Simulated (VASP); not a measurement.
NaTaO3 under changes of volume

One of the cells (12.392 Å³/atom); the others are scaled copies at fixed shape and fractional positions:

```
CELL_PARAMETERS angstrom
3.95703 0.00000 0.00000
0.00000 3.95703 0.00000
0.00000 0.00000 3.95703
ATOMIC_POSITIONS crystal
Ta 0.50000 0.50000 0.50000
Na 0.00000 0.00000 0.00000
O 0.50000 0.00000 0.50000
O 0.00000 0.50000 0.50000
O 0.50000 0.50000 0.00000
```

* Program: VASP 6.6.1
* Functional: PBE
* Potentials or basis: VASP PAW PBE potentials, release 64 (Ta_pv, Na_pv, O)
* Cutoff: 520 eV
* k mesh: 7 × 7 × 7
* Occupations: fermi-dirac, width 0.05 eV
* Spin: no spin polarisation

```csv
volume (Å³/atom),energy over the lowest point (meV/atom),pressure (GPa),gap on the mesh (eV)
11.420,?,?,?
11.663,51.11,18.1,2.53
11.906,27.47,12.7,2.47
12.392,2.65,3.6,2.37
12.635,0.00,-0.4,2.32
12.878,2.98,-3.9,2.27
```

What does the run at 11.420 Å³/atom give?

Energy over the lowest point 83.35 meV/atom; pressure 24.1 GPa; gap on the mesh 2.58 eV.

Worked out: A Birch-Murnaghan fit of order 3 (a polynomial in V^(-2/3)) to the other rows has its minimum at 12.62 Å³/atom with B0 = V·E''(V) = 194 GPa and B' = 4.5. It gives 83.38 meV/atom at 11.420 Å³/atom, against the run's 83.35, and -dE/dV = 24.3 GPa, against 24.1. A straight line through the other rows of the gap, of slope -2.6 eV per unit of ln V, extrapolates to 2.58 eV, against the run's 2.58.

Energies are extrapolated to zero smearing.

Caveats: spin-orbit coupling is left out, which moves the levels of the heavy elements; an odd mesh through Γ misses points on the zone boundary, where band edges often lie.

Cost: 6 timed runs behind this (PBE equation of state; inputs of 5 atoms) took 34 to 55 s of wall time each (median 51 s), on one MPI rank of Intel Xeon Platinum 8375C (Ice Lake). Launch command: `mpirun -np 1 vasp_std > vasp.out`. The hosts were shared with other jobs.
